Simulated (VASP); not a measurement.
Crystal: SrSi.

```xyz
4
Lattice="2.4150 -5.6650 0.0000 2.4150 5.6650 0.0000 0.0000 0.0000 4.0400" Properties=species:S:1:pos:R:3 pbc="T T T"
Sr    2.4150   -1.5862    1.0100
Sr    2.4150    1.5862    3.0300
Si    2.4150   -4.9172    1.0100
Si    2.4150    4.9172    3.0300
```

```yaml
Program: VASP 6.6.1
Task: relaxation of cell and atoms
Functional: PBE
Potentials_or_basis: VASP PAW PBE potentials, release 64 (Sr_sv, Si)
Cutoff: 300 eV
k_mesh: 4 × 4 × 5
Occupations: methfessel-paxton, width 0.1 eV
Spin: no spin polarisation
```

At the start: pressure 0.0 GPa; volume 27.64 Å³/atom.

Task: How do energy, volume and symmetry change on relaxing?

Result: Over 6 steps the energy falls by 3.1 meV/atom and the volume is 27.72 Å³/atom (+0.3 %); space group Cmcm (No. 63, to 0.05 Å).

Step by step:
```csv
step,energy change (eV),largest force (eV/Å),pressure (GPa),volume (Å³)
1,0.0000,0.2993,0.04,110.54
2,-0.0079,0.1514,0.04,110.65
3,-0.0112,0.0146,0.06,110.78
4,-0.0123,0.0045,-0.02,110.98
5,-0.0125,0.0109,-0.06,111.09
6,-0.0125,0.0022,0.03,110.90
```

Final structure:
```
Sr Si
1.0
     2.38920   -5.72317    0.00000
     2.38920    5.72317    0.00000
     0.00000    0.00000    4.05511
Sr Si
2 2
Direct
  0.63978 0.36022 0.25000
  0.36022 0.63978 0.75000
  0.93694 0.06306 0.25000
  0.06306 0.93694 0.75000
```

Caveat: the cutoff is under 1.25 times the usual one of these potentials, so pressure, stress and relaxed cells hold a basis-set (Pulay) error.

Time and hardware: the PBE cell relaxation behind this (4 atoms in its input) took 19 s of wall time on 2 MPI ranks of Intel Xeon 6975P-C (Granite Rapids). The command was `mpirun -np 2 vasp_std > vasp.out`. The host was shared, so the time is rough.
